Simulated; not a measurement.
Level of theory: DFT PBE, scalar-relativistic, plane waves, PAW. Settings: cutoff 420 eV, Γ-centred meshes spaced at most about 0.3 Å⁻¹, and about 0.25 Å⁻¹ or finer for metals (2π included), Gaussian smearing. No spin polarisation.

Temperature and zero-point effects are left out.

Two relaxed structures of KSb:

A.

```
K Sb
1.0
     7.29350    0.00000    0.00000
     0.00000    7.08209    0.00000
    -5.78378    0.00000   12.29373
K Sb
8 8
Direct
  0.22018 0.39934 0.33012
  0.77982 0.89934 0.16988
  0.77982 0.60066 0.66988
  0.22018 0.10066 0.83012
  0.24183 0.66698 0.03405
  0.75817 0.16698 0.46595
  0.75817 0.33302 0.96595
  0.24183 0.83302 0.53405
  0.32220 0.90046 0.28661
  0.67780 0.40046 0.21339
  0.67780 0.09954 0.71339
  0.32220 0.59954 0.78661
  0.32119 0.16686 0.12353
  0.67881 0.66685 0.37647
  0.67881 0.83315 0.87647
  0.32119 0.33315 0.62353
```

B.

```
K Sb
1.0
     4.12384    0.00000    0.00000
     0.00000    4.12384    0.00000
     0.00000    0.00000   10.21978
K Sb
2 2
Direct
  0.00000 0.50000 0.20654
  0.50000 0.00000 0.79346
  0.00000 0.50000 0.55278
  0.50000 0.00000 0.44722
```

**Question.** Which would you expect to be lower, and how large is the difference?

**Answer.** A is lower, by 228 meV/atom. A has space group P2_1/c (No. 14), 39.7 Å³/atom and a gap of 0.69 eV on its mesh; B has space group P4/nmm (No. 129), 43.4 Å³/atom and no gap. Counting Sb atoms around K (those within 1.25 times the shortest such distance or 1.15 times the sum of covalent radii; a plus sign parts nearer from farther groups), A has K 6+1 and B has K 5. A holds Sb–Sb chains (shortest 2.88 Å); in B the shortest Sb–Sb distance is 3.11 Å, near bonding range too. The denser one is the lower, and pressure would at first widen the difference. Origin: A, reached from a cell as deposited in COD, among other starts; B, invented.

These runs have no spin–orbit coupling, which can matter for Sb. Kohn–Sham gaps at this level usually fall short of measured ones. The missing spin–orbit coupling can work the other way here. Cells relaxed within their symmetry can be saddle points.
